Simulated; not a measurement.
ZnGeN2, a database entry at a rescaled volume

```xyz
16
Lattice="5.5141 0.0000 0.0000 0.0000 6.5120 0.0000 0.0000 0.0000 5.2512" Properties=species:S:1:pos:R:3 pbc="T T T"
N     0.3860    0.7489    1.9167
N     5.1281    5.7631    4.5423
N     2.3711    4.0049    4.5423
N     3.1430    2.5071    1.9167
Zn    0.4577    4.0374    0.0000
Zn    5.0564    2.4745    2.6256
Zn    2.2994    0.7814    2.6256
Zn    3.2147    5.7305    0.0000
Ge    0.4577    0.8140    0.0000
Ge    5.0564    5.6980    2.6256
Ge    2.2994    4.0700    2.6256
Ge    3.2147    2.4420    0.0000
N     0.5238    4.1677    2.0217
N     4.9903    2.3443    4.6473
N     2.2332    0.9117    4.6473
N     3.2809    5.6003    2.0217
```

The numbers come from plane-wave PAW DFT: r2SCAN, no spin polarisation, 500 eV, 5×4×5 Γ-centred k points, fermi-dirac occupations (width 0.1 eV). Nothing was relaxed.

Electronic structure: The gap on the k mesh is 1.90 eV; the mesh may miss the band edges, so the true gap of this level can be smaller.
Band edges: Within 0.7 eV of the edges, the states project mainly on N p (84 %) below the gap and on N s (35 %), Zn s (25 %) and Ge s (20 %) above it.
Stress: The pressure is -7.5 GPa (compression positive), so with the atoms held at these fractions the cell would first shrink; the forces are large, so a full relaxation may end otherwise. The principal stresses -8.7, -7.7, -6.1 GPa differ, so its shape would change too.
Formation energy: -0.31 eV an atom against the elements' usual phases (free molecules for gases, crystals otherwise, with no correction for O₂ or N₂), so it is bound against them; other compounds may still compete. Relaxing would lower it.

Origin: a database entry at a rescaled volume. Caveats: an odd or shifted mesh can miss the band edges, so this level's true gap may be smaller.

Cost: 3.6 min on 1 thread of Intel(R) Xeon(R) 6975P-C (Granite Rapids), on a shared host, peak memory 0.99 GiB (start from a saved density). The time holds forces, stress, Bader, DOS, ELF.
